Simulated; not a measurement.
# LaH3O3 — 139La NMR of the central transition

Cell: a computed structure from the Materials Project (it need not be an observed phase).

```cif
data_LaH3O3
_symmetry_space_group_name_H-M 'P2_1/m'
_symmetry_Int_Tables_number 11
_cell_length_a 6.6168
_cell_length_b 3.8322
_cell_length_c 6.6647
_cell_angle_alpha 90.000
_cell_angle_beta 119.333
_cell_angle_gamma 90.000
loop_
_atom_site_label
_atom_site_type_symbol
_atom_site_symmetry_multiplicity
_atom_site_Wyckoff_symbol
_atom_site_fract_x
_atom_site_fract_y
_atom_site_fract_z
La La 2 e 0.1636 0.7500 0.8300
H3 H 2 e 0.6355 0.7500 0.3514
H4 H 2 e 0.6399 0.7500 0.8015
H5 H 2 e 0.2161 0.7500 0.3561
O9 O 2 e 0.5858 0.7500 0.1875
O10 O 2 e 0.8067 0.7500 0.9015
O11 O 2 e 0.1052 0.7500 0.4127
```

One atom of each set is listed.

All values are calculated (DFT, PBE, plane waves and PAW, scalar-relativistic, 420 eV cutoff, Γ-centred 4×6×4 k-points, Fermi–Dirac smearing 0.02 eV), not measured.

139La has I = 7/2 and Q = 206.0 mb (Pyykkö 2018); at 7.05 T its Larmor frequency is ν₀ = 42.7 MHz (from the bare nuclear moment; shielding lowers the observed one by a per cent or two). Only the quadrupole interaction is simulated: positions count from each site's isotropic chemical shift, and shift anisotropy, dipolar and J coupling are left out.

(1) Simulate the second-order pattern (static powder, Gaussian broadening 40 kHz) of site La (9 O at 2.56–2.64 Å).

## Answers

(1) The calculation gives C_Q = -51.6 MHz and η = 0.12, so ν_Q = 3.69 MHz and the centre of gravity lies at -3743 ppm (-160 kHz).

```
offset (kHz)  height
      -649.9       0
      -616.7       7
      -583.5      43
      -550.3      67
      -517.1      79
      -483.9     100
      -450.7      97
      -417.5      74
      -384.3      63
      -351.1      57
      -318.0      53
      -284.8      50
      -251.6      48
      -218.4      47
      -185.2      45
      -152.0      44
      -118.8      44
       -85.6      44
       -52.4      44
       -19.2      43
        14.0      37
        47.2      35
        80.3      37
       113.5      39
       146.7      43
       179.9      48
       213.1      57
       246.3      78
       279.5      96
       312.7      54
       345.9       8
       379.1       0
```

The largest force is 0.3 eV/Å, so the atoms aren't at the calculated equilibrium and relaxing them would move these values. Without spin–orbit coupling (the program notes it for La) the gradients can shift by some per cent, and by up to a factor of two, as the program warns.

The run behind this (14 atoms in its input) took 28 s of wall time on one thread of Arm Neoverse V1. Launch command: `dft run input.yaml --threads 1 --pin off --max-ram 2560MiB --backend cpu --events-out ev --progress --plain --runs-dir out`. The host was shared, and the program was a development build.
